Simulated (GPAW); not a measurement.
## Pb: relaxation of cell and atoms with PBEsol+D3(BJ)

The system is Pb.

```xyz
1
Lattice="-1.9797 1.9797 1.9797 1.9797 -1.9797 1.9797 1.9797 1.9797 -1.9797" Properties=species:S:1:pos:R:3 pbc="T T T"
Pb    0.0000    0.0000    0.0000
```

This isn't the form of Pb at room conditions, which is fcc.

```yaml
Program: GPAW 26.7.0
Task: relaxation of cell and atoms
Functional: PBEsol
Dispersion: D3(BJ)
Potentials_or_basis: PAW data sets generated in the run's folder for this functional
Cutoff: 600 eV
Basis: pw
k_mesh: 9 × 9 × 9
Occupations: fermi-dirac, width 0.05 eV
Spin: no spin polarisation
Maxiter: 150
Optimizer: BFGS
Fmax: 0.02 eV/Å
Max_steps: 60
Convergence: density=1e-05 forces=0.0001
```

```
Relaxed volume                         : 27.99 Å³/atom
Relaxed cell                           : a = 3.313 Å, b = 3.313 Å, c = 3.313 Å, α = 109.47°, β = 109.47°, γ = 109.47°
Space group after relaxing (to 0.05 Å) : Im-3m (No. 229)
Energy gained by relaxing              : 48.7 meV/atom
Ionic steps                            : 4
Pressure after relaxing                : -0.1 GPa
Band gap on the k mesh                 : none (metal or under the smearing width)
Dispersion energy per atom             : -0.479 eV
```

Step by step:
| step | energy change (eV) | largest force (eV/Å) | pressure (GPa) | volume (Å³) |
| --- | --- | --- | --- | --- |
| 1 | 0.0000 | 0.0000 | -4.55 | 31.03 |
| 2 | -0.0285 | 0.0000 | -3.17 | 29.88 |
| 3 | -0.0482 | 0.0000 | 0.59 | 27.67 |
| 4 | -0.0487 | 0.0000 | -0.06 | 27.99 |

Final structure:
```
Pb
1.0
    -1.91269    1.91269    1.91269
     1.91269   -1.91269    1.91269
     1.91269    1.91269   -1.91269
Pb
1
Direct
  0.00000 0.00000 0.00000
```

Levels at points of the mesh, in eV from the Fermi level:
| k point | band 5 | band 6 | band 7 | band 8 | band 9 | band 10 |
| --- | --- | --- | --- | --- | --- | --- |
| (0.00, 0.00, 0.00) | -16.87 | -12.31 | 8.32 | 8.32 | 8.32 | 11.27 |

Run time: 19 s on 1 thread of Intel(R) Xeon(R) 6975P-C (Granite Rapids) (shared host), peak memory 0.17 GiB.

Caveat: the real-space grid changes only in steps as the cell moves; pairwise dispersion overbinds metals, which lowers pressure and volume. The run has no spin-orbit coupling, so splittings on Pb are missing.
